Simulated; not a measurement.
# Does relaxation matter for the field gradients of GaAsO₄?

Start: a computed structure from the Materials Project (it need not be an observed phase).

Space group P3_121 (No. 152); a = 4.9859, c = 11.4627 Å, γ = 120.00°.

| site | Wyckoff | site symmetry | x | y | z |
| --- | --- | --- | --- | --- | --- |
| Ga | 3a | .2. | 0.4485 | 0.0000 | 0.3333 |
| As | 3b | .2. | 0.4467 | 0.0000 | 0.8333 |
| O7 | 6c | 1 | 0.2990 | 0.3952 | 0.1290 |
| O13 | 6c | 1 | 0.3961 | 0.3207 | 0.3824 |

One atom of each set is listed.

All values are calculated (DFT, PBE, plane waves and PAW, scalar-relativistic, 420 eV cutoff, Γ-centred 5×5×2 k-points, Fermi–Dirac smearing 0.02 eV), not measured.

The largest force at the start is 0.35 eV/Å. Relaxing the ions at fixed cell moves them by 0.029 Å at most (atom 17, O) and 0.023 Å rms. End positions:

Ga (0.4481, 0.0000, 0.3333)
As (0.4460, 0.0000, 0.8333)
O7 (0.3005, 0.3914, 0.1304)
O13 (0.3923, 0.3224, 0.3811)

```json
{"site": "Ga", "moved (Å)": "0.002", "first shell before": "4 O at 1.83–1.84 Å", "first shell after": "4 O at 1.85–1.86 Å", "V_zz before (10²¹ V/m²)": "-2.27", "η before": "0.70"}
{"site": "As", "moved (Å)": "0.004", "first shell before": "4 O at 1.69 Å", "first shell after": "4 O at 1.70–1.71 Å", "V_zz before (10²¹ V/m²)": "-1.03", "η before": "0.57"}
{"site": "O7", "moved (Å)": "0.028", "first shell before": "1 As at 1.69 Å, 1 Ga at 1.84 Å, angle 127°", "first shell after": "1 As at 1.70 Å, 1 Ga at 1.86 Å, angle 126°", "V_zz before (10²¹ V/m²)": "13.86", "η before": "0.46"}
{"site": "O13", "moved (Å)": "0.029", "first shell before": "1 As at 1.69 Å, 1 Ga at 1.83 Å, angle 128°", "first shell after": "1 As at 1.71 Å, 1 Ga at 1.85 Å, angle 127°", "V_zz before (10²¹ V/m²)": "13.81", "η before": "0.52"}
```

(1) How do the gradients change?

Answers

(1) 

```csv
site,V_zz after,η after,change of V_zz
Ga,-2.16,0.49,+0.11
As,-0.85,0.17,+0.18
O7,13.91,0.51,+0.05
O13,13.87,0.57,+0.06
```

The largest change of V_zz is on As, from -1.03 to -0.85. The whole tensor moves most on O13, by 0.56 along its most changed direction. In per cent, |V_zz| changes by -5 on Ga, -18 on As, 0 on O (all sites that start above 0.5). Where |V_zz| stays above 0.1, η moves most on As, from 0.57 to 0.17.

Before: At this cell the principal stresses reach 5 GPa in size with PBE, which can matter for small gradients.

Timing: of two timed runs behind this (inputs of 18 atoms), the shorter took 25 s of wall time and the longer 68 s, on one thread of Intel Xeon Platinum 8375C (Ice Lake). Launch command: `dft run input.yaml --threads 1 --pin off --max-ram 2560MiB --backend cpu --events-out ev --progress --plain --runs-dir out`. The hosts were shared, and the program was a development build.
